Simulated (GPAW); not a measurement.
Input of a GPAW 26.7.0 run:

File run.py:

```python
from ase import Atoms
from ase.filters import FrechetCellFilter
from ase.io import write
from ase.optimize import BFGS
from gpaw import GPAW, PW, setup_paths

setup_paths.insert(0, '.')

atoms = Atoms(['As'],
              cell=[[2.7036817444, 0.0, 0.0],
                    [0.0, 2.7036817444, 0.0],
                    [0.0, 0.0, 2.7036817444]],
              scaled_positions=[[0.5, 0.5, 0.5]],
              pbc=True)

calc = GPAW(mode=PW(600),
            xc='BLYP',
            kpts={'size': (10, 10, 10), 'gamma': True},
            occupations={'name': 'fermi-dirac', 'width': 0.05},
            nbands=9,
            convergence={'density': 1e-05, 'forces': 0.0001},
            eigensolver='davidson',
            maxiter=150,
            txt='gpaw.txt')
atoms.calc = calc
opt = BFGS(FrechetCellFilter(atoms), trajectory='relax.traj', logfile='-')
done = opt.run(fmax=0.02, steps=60)
calc.write('gs.gpw')
write('result.traj', atoms)
print('Converged:', done)
print('Cell:', atoms.cell.cellpar().round(4))
print('Volume:', round(atoms.get_volume(), 4))
print(atoms.get_scaled_positions().round(5))
```

Potentials or basis: PAW data sets generated in the run's folder for this functional, pw.

The run is started by

```bash
$ gpaw-setup -f BLYP As
$ OMP_NUM_THREADS=1 python run.py
```

Problem. What does it give for the band gap on the k mesh?

Solution. None (metal or under the smearing width).

Problem. Estimate the space group after relaxing (to 0.05 Å).

Solution. Pm-3m (No. 221).

Problem. Predict the relaxed cell.

Solution. a = 2.801 Å, b = 2.801 Å, c = 2.801 Å, α = 90.00°, β = 90.00°, γ = 90.00°.

Problem. Estimate the relaxed volume.

Solution. 21.97 Å³/atom.

Step by step:
```csv
step,energy change (eV),largest force (eV/Å),pressure (GPa),volume (Å³)
1,0.0000,0.0000,8.72,19.76
2,-0.0381,0.0000,4.47,20.70
3,-0.0548,0.0000,0.44,21.83
4,-0.0550,0.0000,0.03,21.97
```

Caveat: the real-space grid changes only in steps as the cell moves.

Cost: the BLYP cell relaxation behind this took 13 s of wall time on one thread of Arm Neoverse V2. The host was shared, so the time is rough.
